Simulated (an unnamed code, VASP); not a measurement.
# Two plane-wave programs on TaS2

Contents of INCAR:

```
ALGO     = Fast           # electronic algorithm
EDIFF    = 1E-6           # SCF threshold, eV
ENCUT    = 500            # plane-wave cutoff, eV
GGA      = PE             # functional
ISIF     = 2              # what is computed and relaxed
ISMEAR   = -1             # smearing method
LASPH    = True           # aspherical terms in the spheres
LCHARG   = False          # write CHGCAR
LMAXMIX  = 4              # l up to which the mixer works
LREAL    = False          # projectors in reciprocal space
LWAVE    = False          # write WAVECAR
NBANDS   = 16             # bands
NELM     = 60             # most SCF steps
PREC     = Accurate       # precision mode
SIGMA    = 0.05           # smearing width, eV
```

The input KPOINTS:

```
k-points
0
Gamma
  9 9 5
```

The input POSCAR:

```
TaS2
1.0
    3.3500000000      0.0000000000      0.0000000000
   -1.6750000000      2.9011851027      0.0000000000
    0.0000000000      0.0000000000      5.8600000000
Ta S
1 2
Direct
    0.0000000000      0.0000000000      0.0000000000
    0.6666666667      0.3333333333      0.7500000000
    0.3333333333      0.6666666667      0.2500000000
```

File KPOINTS_OPT:

```
path GMKGALHA,LM,KH
20
line-mode
reciprocal
 0.0000000000  0.0000000000  0.0000000000  G
 0.5000000000  0.0000000000  0.0000000000  M

 0.5000000000  0.0000000000  0.0000000000  M
 0.3333333333  0.3333333333  0.0000000000  K

 0.3333333333  0.3333333333  0.0000000000  K
 0.0000000000  0.0000000000  0.0000000000  G

 0.0000000000  0.0000000000  0.0000000000  G
 0.0000000000  0.0000000000  0.5000000000  A

 0.0000000000  0.0000000000  0.5000000000  A
 0.5000000000  0.0000000000  0.5000000000  L

 0.5000000000  0.0000000000  0.5000000000  L
 0.3333333333  0.3333333333  0.5000000000  H

 0.3333333333  0.3333333333  0.5000000000  H
 0.0000000000  0.0000000000  0.5000000000  A

 0.5000000000  0.0000000000  0.5000000000  L
 0.5000000000  0.0000000000  0.0000000000  M

 0.3333333333  0.3333333333  0.0000000000  K
 0.3333333333  0.3333333333  0.5000000000  H
```

File input.yaml:

```yaml
crystal:
  lattice:
    - [3.35, 0.0, 0.0]
    - [-1.675, 2.9011851027, 0.0]
    - [0.0, 0.0, 5.86]
  atoms:
    - { symbol: Ta, position: [0.0, 0.0, 0.0] }
    - { symbol: S, position: [0.6666666667, 0.3333333333, 0.75] }
    - { symbol: S, position: [0.3333333333, 0.6666666667, 0.25] }
hamiltonian:
  xc: pbe
  pseudopotentials: { kind: paw }
kpoints:
  mp_grid: { grid: [9, 9, 5] }
  band_path:
    path:
      - [[0.0, 0.0, 0.0], [0.5, 0.0, 0.0], [0.3333333333, 0.3333333333, 0.0], [0.0, 0.0, 0.0], [0.0, 0.0, 0.5], [0.5, 0.0, 0.5], [0.3333333333, 0.3333333333, 0.5], [0.0, 0.0, 0.5]]
      - [[0.5, 0.0, 0.5], [0.5, 0.0, 0.0]]
      - [[0.3333333333, 0.3333333333, 0.0], [0.3333333333, 0.3333333333, 0.5]]
    npoints: 14
scf:
  occupations: { method: fermi_dirac, width: 0.05 }
  n_extra_bands: 7
output:
  forces: true
  stress: true
  eigenvalues: true
  fatbands: false
```

Alike in both runs: task band structure; functional PBE; k mesh 9 × 9 × 5; occupations fermi-dirac, width 0.05 eV; no spin polarisation.

|  | VASP | unnamed code |
| --- | --- | --- |
| version | VASP 6.6.1 | unnamed code |
| potentials or method | VASP PAW PBE potentials, release 64 (Ta, S) | unnamed-code PAW |
| plane-wave cutoff (eV) | 500 | 420 |
| valence electrons in the cell | 17 | 25 |

The unnamed code gave:

| Property | Result |
| --- | --- |
| gap on the k mesh at the Fermi level (eV) | none |
| pressure (GPa) | 9.2 |
| largest component of the traceless stress (GPa) | 3.20 |
| rms of the force components (eV/Å) | 0.581 |

Problem. Estimate VASP's values.

Solution. gap on the k mesh at the Fermi level (eV): none; pressure (GPa): 8.9; largest component of the traceless stress (GPa): 3.38; rms of the force components (eV/Å): 0.580.

Atom by atom the forces differ by 0.001 eV/Å (rms over components). A gap of «none» marks a metal or a gap that the smearing closes. The two sets of potentials don't hold the same shells in valence.

Caveats: spin-orbit coupling is left out, which moves the levels of the heavy elements; this functional lacks dispersion, which binds the layers, so the pressure and a relaxed spacing across them are unreliable; forces of over 1 eV/Å show positions far from the minimum, so gaps and moduli don't describe the material at rest.

Run times:

- unnamed code: 2.4 s of wall time on 2 threads of an Intel Xeon Platinum 8488C (Sapphire Rapids), started by `dft run input.yaml --threads 2 --pin off --max-ram 5632MiB --backend cpu --events-out ev --progress --plain --runs-dir out`.

Each run was timed once on a shared host, so it is rough. A run may also have computed things that aren't shown. The unnamed code was a development build. These times show the scale of the cost.
